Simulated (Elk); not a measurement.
# HfB2 (P6/mmm) in Elk: notebook, part 5 of 5

Elk 11.2.3 (patched build). The steps go on from the part before.

## (6) Bands dos, PBE (strained along z by 0.04)

Input file elk.in:

```
tasks
  0
  21
  10

xctype
  20

rgkmax
  8.0

gmaxvr
  14.0

lmaxapw
  10

lmaxo
  10

nrmtscf
  1.5

nempty
  8

epspot
  1e-06

epsengy
  1e-05

maxscl
  120

stype
  3

swidth
  0.001837466

wplot
  200 100 1
  -0.6 0.5

plot1d
  8 80
  0.0 0.0 0.0
  0.5 0.0 0.0
  0.3333333333 0.3333333333 0.0
  0.0 0.0 0.0
  0.0 0.0 0.5
  0.5 0.0 0.5
  0.3333333333 0.3333333333 0.5
  0.0 0.0 0.5

sppath
  './'

avec
  5.93374003132 0.00000000000 0.00000000000
  -2.96687001566 5.13876960661 0.00000000000
  0.00000000000 0.00000000000 6.83929679025

atoms
  2
  'Hf.in'
  1
  0.0000000000 0.0000000000 0.0000000000   0.000 0.000 0.000
  'B.in'
  2
  0.6666666667 0.3333333333 0.5000000000   0.000 0.000 0.000
  0.3333333333 0.6666666667 0.5000000000   0.000 0.000 0.000

ngridk
  8 8 6
```

Input file Hf.in:

```
 'Hf'                                       : spsymb
 'hafnium'                                  : spname
  -72.0000                                  : spzn
   325367.3659                              : spmass
  0.235702E-06    2.4300    52.7922    700    : rminsp, rmt, rmaxsp, nrmt
  21                                        : nstsp
   1   0   1   2.00000  T                   : nsp, lsp, ksp, occsp, spcore
   2   0   1   2.00000  T
   2   1   1   2.00000  T
   2   1   2   4.00000  T
   3   0   1   2.00000  T
   3   1   1   2.00000  T
   3   1   2   4.00000  T
   3   2   2   4.00000  T
   3   2   3   6.00000  T
   4   0   1   2.00000  T
   4   1   1   2.00000  T
   4   1   2   4.00000  T
   4   2   2   4.00000  T
   4   2   3   6.00000  T
   4   3   3   6.00000  F
   4   3   4   8.00000  F
   5   0   1   2.00000  F
   5   1   1   2.00000  F
   5   1   2   4.00000  F
   5   2   2   2.00000  F
   6   0   1   2.00000  F
   1                                        : apword
    0.1500   0  F                           : apwe0, apwdm, apwve
   0                                        : nlx
   7                                        : nlorb
   0   2                                    : lorbl, lorbord
    0.1500   0  F                           : lorbe0, lorbdm, lorbve
    0.1500   1  F
   1   2                                    : lorbl, lorbord
    0.1500   0  F                           : lorbe0, lorbdm, lorbve
    0.1500   1  F
   2   2                                    : lorbl, lorbord
    0.1500   0  F                           : lorbe0, lorbdm, lorbve
    0.1500   1  F
   3   2                                    : lorbl, lorbord
    0.1500   0  F                           : lorbe0, lorbdm, lorbve
    0.1500   1  F
   3   2                                    : lorbl, lorbord
    0.1500   0  F                           : lorbe0, lorbdm, lorbve
   -0.5852   0  T
   0   2                                    : lorbl, lorbord
    0.1500   0  F                           : lorbe0, lorbdm, lorbve
   -2.4529   0  T
   1   2                                    : lorbl, lorbord
    0.1500   0  F                           : lorbe0, lorbdm, lorbve
   -1.2221   0  T
```

Input file B.in:

```
 'B'                                        : spsymb
 'boron'                                    : spname
  -5.00000                                  : spzn
   19707.24742                              : spmass
  0.894427E-06    1.5600    45.4840    300    : rminsp, rmt, rmaxsp, nrmt
   3                                        : nstsp
   1   0   1   2.00000  T                   : nsp, lsp, ksp, occsp, spcore
   2   0   1   2.00000  F
   2   1   1   1.00000  F
   1                                        : apword
    0.1500   0  F                           : apwe0, apwdm, apwve
   0                                        : nlx
   2                                        : nlorb
   0   2                                    : lorbl, lorbord
    0.1500   0  F                           : lorbe0, lorbdm, lorbve
    0.1500   1  F
   1   2                                    : lorbl, lorbord
    0.1500   0  F                           : lorbe0, lorbdm, lorbve
    0.1500   1  F
```

Potentials or basis: APW+lo.

Launch:

```bash
$ OMP_NUM_THREADS=4 elk
```

INFO.OUT:

```text
┌─────────────────────────┐
│ Elk code version 11.2.3 │
└─────────────────────────┘

All units are atomic (Hartree, Bohr, etc.)

┌─────────────────────────────────────────────────┐
│ Ground-state run starting from atomic densities │
└─────────────────────────────────────────────────┘

Lattice vectors :
   5.933740031       0.000000000       0.000000000
  -2.966870016       5.138769607       0.000000000
   0.000000000       0.000000000       6.839296790

Reciprocal lattice vectors :
   1.058891235      0.6113511393      -0.000000000
   0.000000000       1.222702279       0.000000000
   0.000000000      -0.000000000      0.9186887921

Unit cell volume      :    208.5446785
Brillouin zone volume :    1.189434395

Muffin-tin inner radius fraction :   0.1000000000E-01

Nuclei treated as point charges

Species : 1 (Hf)
 parameters loaded from : Hf.in
 name : hafnium
 nuclear charge    :   -72.00000000
 electronic charge :    72.00000000
 atomic mass :    325367.3659
 muffin-tin radius :    2.430000000
 number of radial points in muffin-tin :   1049
 inner part over the whole radius :   0.9928071138E-02
 number on inner part of muffin-tin    :    757
 approximate nuclear radius :   0.1000320365E-03
 number of mesh points to nuclear radius :    410
 atomic positions (lattice), magnetic fields (Cartesian) :
  1 :   0.00000000  0.00000000  0.00000000    0.00000000  0.00000000  0.00000000
[... 187 lines left out ...]
 Coulomb potential           :     -25767.495413953
 nuclear-nuclear             :     -1338.1549989220
 electron-nuclear            :     -35113.291160177
 Madelung                    :     -18884.144207842
 xc potential                :     -415.99513581759
 exchange                    :     -313.43281149753
 correlation                 :     -4.7154262838086
 electron entropic           :    -0.97653194948470E-04
 total energy                :     -15147.643998463
[... 9 lines left out ...]
Charges :
 core                        :    50.00000000
 valence                     :    32.00000000
 interstitial                :    5.456767683
 muffin-tins (core leakage)
  species : 1 (Hf)
   atom 1                    :    69.63171361     (  0.4674326469E-05)
  species : 2 (B)
   atom 1                    :    3.455759351     (  0.3587906327E-03)
   atom 2                    :    3.455759351     (  0.3587906327E-03)
 total in muffin-tins        :    76.54323232
 total calculated charge     :    81.99927789
 total charge                :    82.00000000
 error                       :   0.7221084438E-03

RMS change in Kohn-Sham potential (target) :   0.6528430038E-07 (  0.1000000000E-05)
Absolute change in total energy (target)   :   0.6520083843E-05 (  0.1000000000E-04)

Convergence targets achieved

┌──────────────────┐
│ Loop number : 18 │
└──────────────────┘

Energies :
 Fermi                       :     0.48053868092844
 sum of occupied eigenvalues :     -9245.0942978369
 electron kinetic            :      16938.396252065
 core electron kinetic       :      16393.277901511
 Coulomb                     :     -31767.891915252
 Coulomb potential           :     -25767.495413733
 nuclear-nuclear             :     -1338.1549989220
 electron-nuclear            :     -35113.291161222
 Madelung                    :     -18884.144208385
 xc potential                :     -415.99513616862
 exchange                    :     -313.43281151420
 correlation                 :     -4.7154262830466
 electron entropic           :    -0.97653198944767E-04
 total energy                :     -15147.643998638
[... 9 lines left out ...]
Charges :
 core                        :    50.00000000
 valence                     :    32.00000000
 interstitial                :    5.456767646
 muffin-tins (core leakage)
  species : 1 (Hf)
   atom 1                    :    69.63171365     (  0.4674325304E-05)
  species : 2 (B)
   atom 1                    :    3.455759351     (  0.3587906289E-03)
   atom 2                    :    3.455759351     (  0.3587906289E-03)
 total in muffin-tins        :    76.54323235
 total calculated charge     :    81.99927789
 total charge                :    82.00000000
 error                       :   0.7221084349E-03

┌──────────────────────────────┐
│ Self-consistent loop stopped │
└──────────────────────────────┘

Warning : core states of species 2 leak from the muffin-tin :   0.3587906289E-03

Wrote STATE.OUT
```

Wall time 51 s (4 threads of Arm Neoverse N1, shared host); peak memory 0.3 GiB.

What came out:

```
Free energy                          : -412188.3916 eV
Band gap along the path              : none (metal or under the smearing width)
Density of states at the Fermi level : 0.33 states/eV per cell
```

Levels at the corners of the path, in eV from the Fermi level:
```tsv
point	band 13	band 14	band 15	band 16	band 17	band 18	band 19	band 20
Γ	-3.20	-3.15	-2.62	-2.62	3.82	3.82	4.07	4.07
M	-9.00	-4.30	-3.34	-2.80	1.88	2.51	5.10	5.74
K	-8.20	-7.60	-2.75	-2.75	1.52	1.52	3.61	9.02
Γ	-3.20	-3.15	-2.62	-2.62	3.82	3.82	4.07	4.07
A	-8.35	-1.06	-1.06	0.62	0.62	0.91	0.91	1.38
L	-7.58	-4.72	-4.64	-2.75	3.36	3.97	6.14	6.23
H	-8.95	-5.63	-3.13	-3.13	3.67	5.38	6.30	6.30
A	-8.35	-1.06	-1.06	0.62	0.62	0.91	0.91	1.38
```

States per cell in windows of 1 eV (zero at the Fermi level; states under -8 eV left out):
```csv
from (eV),total,Hf1_d,B2_p,B3_p,B2_s,B3_s,Hf1_s
-8.0,0.72,0.05,0.06,0.06,0.06,0.06,0.02
-7.0,0.77,0.06,0.08,0.08,0.04,0.04,0.04
-6.0,0.80,0.07,0.11,0.11,0.01,0.01,0.03
-5.0,1.48,0.19,0.20,0.20,0.02,0.02,0.03
-4.0,1.77,0.27,0.24,0.24,0.01,0.01,0.01
-3.0,1.16,0.31,0.11,0.11,0.00,0.00,0.00
-2.0,0.81,0.31,0.05,0.05,0.00,0.00,0.00
-1.0,0.14,0.07,0.01,0.01,0.00,0.00,0.00
0.0,0.36,0.14,0.03,0.03,0.00,0.00,0.00
1.0,1.21,0.49,0.08,0.08,0.01,0.01,0.01
2.0,1.30,0.67,0.06,0.06,0.01,0.01,0.01
3.0,1.23,0.63,0.06,0.06,0.02,0.02,0.02
4.0,1.98,1.00,0.08,0.08,0.05,0.05,0.04
5.0,1.50,0.73,0.07,0.07,0.04,0.04,0.04
6.0,1.86,0.69,0.14,0.14,0.07,0.07,0.06
7.0,1.65,0.51,0.15,0.15,0.07,0.07,0.07
```

Caveat: this basis is too plain for energies of distortion; spin-orbit coupling is left out, which moves the levels of the heavy elements; some core charge leaks from the spheres.
